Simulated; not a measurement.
# Equation of state of CdGa₂Te₄ and its gap

A database entry relaxed whole under r2SCAN (I-4):

```yaml
crystal:
  lattice:
    - [-3.10959, 3.10959, 5.94018]
    - [3.10959, -3.10959, 5.94018]
    - [3.10959, 3.10959, -5.94018]
  atoms:
    - { symbol: Cd, position: [0.00000, 0.00000, 0.00000] }
    - { symbol: Ga, position: [0.75000, 0.25000, 0.50000] }
    - { symbol: Ga, position: [0.50000, 0.50000, 0.00000] }
    - { symbol: Te, position: [0.39255, 0.41070, 0.52865] }
    - { symbol: Te, position: [0.58930, 0.11795, 0.98185] }
    - { symbol: Te, position: [0.88205, 0.86390, 0.47135] }
    - { symbol: Te, position: [0.13610, 0.60745, 0.01815] }
```

The cell was scaled uniformly, its shape held, and the atoms relaxed at each volume with plane-wave PAW DFT (r2SCAN, 500 eV, 6×6×6 Γ-centred mesh, fermi-dirac occupations of width 0.020 eV; no spin, no spin-orbit coupling). One row is withheld.

```json
{"volume (Å³/atom)": "30.853", "energy over the lowest (meV/atom)": "12.7", "pressure (GPa)": "2.20", "gap over mesh and path (eV)": "1.522"}
{"volume (Å³/atom)": "31.509", "energy over the lowest (meV/atom)": "5.5", "pressure (GPa)": "1.38", "gap over mesh and path (eV)": "1.596"}
{"volume (Å³/atom)": "32.166", "energy over the lowest (meV/atom)": "1.3", "pressure (GPa)": "0.66", "gap over mesh and path (eV)": "1.659"}
{"volume (Å³/atom)": "32.822", "energy over the lowest (meV/atom)": "0.0", "pressure (GPa)": "0.00", "gap over mesh and path (eV)": "1.601"}
{"volume (Å³/atom)": "33.479", "energy over the lowest (meV/atom)": "1.2", "pressure (GPa)": "-0.57", "gap over mesh and path (eV)": "1.544"}
{"volume (Å³/atom)": "34.135", "energy over the lowest (meV/atom)": "?", "pressure (GPa)": "?", "gap over mesh and path (eV)": "?"}
{"volume (Å³/atom)": "34.792", "energy over the lowest (meV/atom)": "10.0", "pressure (GPa)": "-1.56", "gap over mesh and path (eV)": "1.427"}
```

**Question.** Fit the pressures of the other rows to the third-order Birch-Murnaghan form.

**Answer.** With f = [(V₀/V)^(2/3) − 1]/2 and P = 3B₀f(1 + 2f)^(5/2)[1 + 3(B₀′ − 4)f/2], least squares gives V₀ = 32.83 Å³ an atom, B₀ = 30.7 GPa and B₀′ = 4.6; the rows miss the fit by less than 0.01 GPa. The slope of the energies differs from these pressures by less than 0.05 GPa.

**Question.** How does the gap move with volume?

**Answer.** It runs from 1.52 eV at the smallest volume to 1.43 eV at the largest, not along one parabola: a band edge changes its place in the zone on the way, so no one slope is given.

**Question.** What does the withheld row hold?

**Answer.** The fit gives -1.10 GPa at 34.135 Å³; the run gave -1.09 GPa and 4.6 meV an atom. Its gap is 1.485 eV.

Caveats: the shape of the cell was held, so B₀ is an upper bound where the axes differ in stiffness; 0 K, fixed nuclei; the symmetry was kept, and this need not be the phase that is stable at 0 K; one mesh for all volumes; r2SCAN gaps lie as a rule under measured ones; the relaxed cell lies far from the entry, by an error of the functional or of the entry; no spin-orbit coupling, which narrows gaps of heavier elements; pressure is positive in compression.

Timing: 8 timed runs behind this (inputs of 7 atoms) needed 57 s to 1.7 min of wall time each (median 82 s), on 2 threads of AMD EPYC 9R45 (Zen 5). Launch command: `dft run input.yaml --threads 2 --pin off --max-ram 5632MiB --backend cpu --events-out ev --progress --plain --runs-dir out`. The hosts were shared with other jobs. The program was a development build.
